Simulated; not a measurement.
RbCl under changes of volume

One of the cells (35.094 Å³/atom); the others are scaled copies at fixed shape and fractional positions:

```
CELL_PARAMETERS angstrom
0.00000 3.27400 3.27400
3.27400 0.00000 3.27400
3.27400 3.27400 0.00000
ATOMIC_POSITIONS crystal
Rb 0.00000 0.00000 0.00000
Cl 0.50000 0.50000 0.50000
```

```yaml
Program: an electronic-structure code
Functional: r2SCAN
Potentials_or_basis: all-electron LAPW, scalar-relativistic
Cutoff: 130 eV (chosen from the basis error)
Basis_error_allowed: 0.001 eV/atom
k_mesh: 7 × 7 × 7
Occupations: fermi-dirac, width 0.05 eV
Spin: no spin polarisation
```

```tsv
volume (Å³/atom)	energy over the lowest point (meV/atom)	pressure (GPa)	gap on the mesh (eV)
32.989	17.44	1.9	5.86
33.690	10.09	1.4	5.79
34.392	4.89	1.0	5.72
35.094	1.62	0.5	5.65
35.796	?	?	?
36.498	0.00	-0.1	5.52
37.200	1.28	-0.4	5.46
```

**Question.** What does the run at 35.796 Å³/atom give?

**Answer.** Energy over the lowest point 0.04 meV/atom; pressure 0.2 GPa; gap on the mesh 5.58 eV.

Worked out: A Birch-Murnaghan fit of order 3 (a polynomial in V^(-2/3)) to the other rows has its minimum at 36.17 Å³/atom with B0 = V·E''(V) = 16.6 GPa and B' = 5.2. It gives 0.05 meV/atom at 35.796 Å³/atom, against the run's 0.04, and -dE/dV = 0.2 GPa, against 0.2. A straight line through the other rows of the gap, of slope -3.34 eV per unit of ln V (its deformation potential), gives 5.59 eV, against the run's 5.58.

Energies are extrapolated to zero smearing.

Caveats: an odd mesh through Γ misses points on the zone boundary, where band edges often lie (some runs). Spin-orbit coupling on Rb is left out.

Cost: 7 timed runs behind this (r2SCAN single point; inputs of 2 atoms) took 5.5 to 5.8 s of wall time each (median 5.6 s), on one thread of Arm Neoverse V1. Launch command: `dft run input.yaml --threads 1 --pin off --max-ram 3072MiB --backend cpu --events-out ev --progress --plain --runs-dir out`. The hosts were shared, and the program was a development build.
